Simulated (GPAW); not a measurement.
The system is GaP.

```
CELL_PARAMETERS angstrom
0.00000 2.72525 2.72525
2.72525 0.00000 2.72525
2.72525 2.72525 0.00000
ATOMIC_POSITIONS crystal
Ga 0.00000 0.00000 0.00000
P 0.75000 0.75000 0.75000
```

| Item | Value |
| --- | --- |
| Program | GPAW 26.7.0 |
| Task | relaxation of cell and atoms |
| Functional | PBE |
| Dispersion | D3(BJ) |
| Potentials or basis | GPAW PAW data sets (gpaw-data 1.2.1) |
| Cutoff | 600 eV |
| Basis | pw |
| k mesh | 8 × 8 × 8 |
| Occupations | fermi-dirac, width 0.05 eV |
| Spin | no spin polarisation |

At the start: pressure 1.8 GPa; volume 20.24 Å³/atom.

Problem. Where does the relaxation end?

Solution. Over 3 steps the energy falls by 2.4 meV/atom and the volume is 20.65 Å³/atom (+2.0 %); space group F-43m (No. 216, to 0.05 Å).

Step by step:
```tsv
step	energy change (eV)	largest force (eV/Å)	pressure (GPa)	volume (Å³)
1	0.0000	0.0000	1.83	40.48
2	-0.0020	0.0000	1.37	40.68
3	-0.0047	0.0000	0.03	41.29
```

Final structure:
```
Ga P
1.0
     0.00000    2.74337    2.74337
     2.74337    0.00000    2.74337
     2.74337    2.74337    0.00000
Ga P
1 1
Direct
  0.00000 0.00000 0.00000
  0.75000 0.75000 0.75000
```

Caveat: the data sets keep Ga 3d, Li 1s and Be 1s frozen, and some such compounds lay over 1.5 % in volume off other programs; the real-space grid changes only in steps as the cell moves.

Time and hardware: the PBE+D3(BJ) cell relaxation behind this (2 atoms in its input) took 29 s of wall time on one thread of Arm Neoverse V1. The host was shared with other jobs.
